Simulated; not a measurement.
# LaSiRu: the cost of one run

Program: an electronic-structure code. Level of theory: DFT, levels as named, plane waves, PAW. These are calculated values, not measurements.

## 1. The system as given

It takes space group P4/nmm (No. 129, tetragonal). The conventional cell has a = 4.211 Å, b = 4.211 Å, c = 7.078 Å, α = 90.00°, β = 90.00°, γ = 90.00°. La (site symmetry 4mm) is surrounded by 4 Ru at 3.10 Å and 6 Si at 3.15 to 3.57 Å. Around Si (site symmetry 4mm) lie 4 Ru at 2.44 Å and 6 La at 3.15 to 3.57 Å. Around Ru (site symmetry -4m2) lie 4 Si at 2.44 Å.

Structure file:

```cif
data_structure
_symmetry_space_group_name_H-M 'P4/nmm:1'
_symmetry_Int_Tables_number 129
_cell_length_a 4.2110
_cell_length_b 4.2110
_cell_length_c 7.0780
_cell_angle_alpha 90.000
_cell_angle_beta 90.000
_cell_angle_gamma 90.000
_cell_volume 125.51
loop_
_atom_site_label
_atom_site_type_symbol
_atom_site_symmetry_multiplicity
_atom_site_Wyckoff_symbol
_atom_site_fract_x
_atom_site_fract_y
_atom_site_fract_z
_atom_site_occupancy
La1 La 2 c 0.50000 0.00000 0.67900 1
Si1 Si 2 c 0.50000 0.00000 0.17500 1
Ru1 Ru 2 a 0.00000 0.00000 0.00000 1
```

## 2. Relaxation with PBE

The input, input.yaml:

```yaml
crystal:
  lattice:
    - [4.211, 0.0, 0.0]
    - [0.0, 4.211, 0.0]
    - [0.0, 0.0, 7.078]
  atoms:
    - { symbol: La, position: [0.5, 0.0, 0.679] }
    - { symbol: La, position: [0.0, 0.5, 0.321] }
    - { symbol: Si, position: [0.5, 0.0, 0.175] }
    - { symbol: Si, position: [0.0, 0.5, 0.825] }
    - { symbol: Ru, position: [0.0, 0.0, 0.0] }
    - { symbol: Ru, position: [0.5, 0.5, 0.0] }
  symmetry: { tolerance: 0.0003 }
hamiltonian:
  xc: pbe
  pseudopotentials: { kind: paw, paw: { folder: soft_1 } }
basis:
  ecutwfc: 420
magnetization:
  spin_polarized: false
scf:
  occupations: { method: fermi_dirac, width: 0.1 }
kpoints:
  mp_grid: { grid: [8, 8, 5], shift: [0, 0, 0] }
output:
  forces: true
  stress: true
  eigenvalues: true
relax:
  max_steps: 60
  cell: {}
```

Command:

```bash
$ dft run input.yaml --threads 2 --pin off --max-ram 5632MiB --backend cpu --events-out ev --progress --plain --runs-dir out
```

**Question.** How long does this run take on 2 threads of Intel Xeon Platinum 8488C (Sapphire Rapids), shared host, and how much memory does it need?

About 52 s, with a peak of 0.6 GiB.
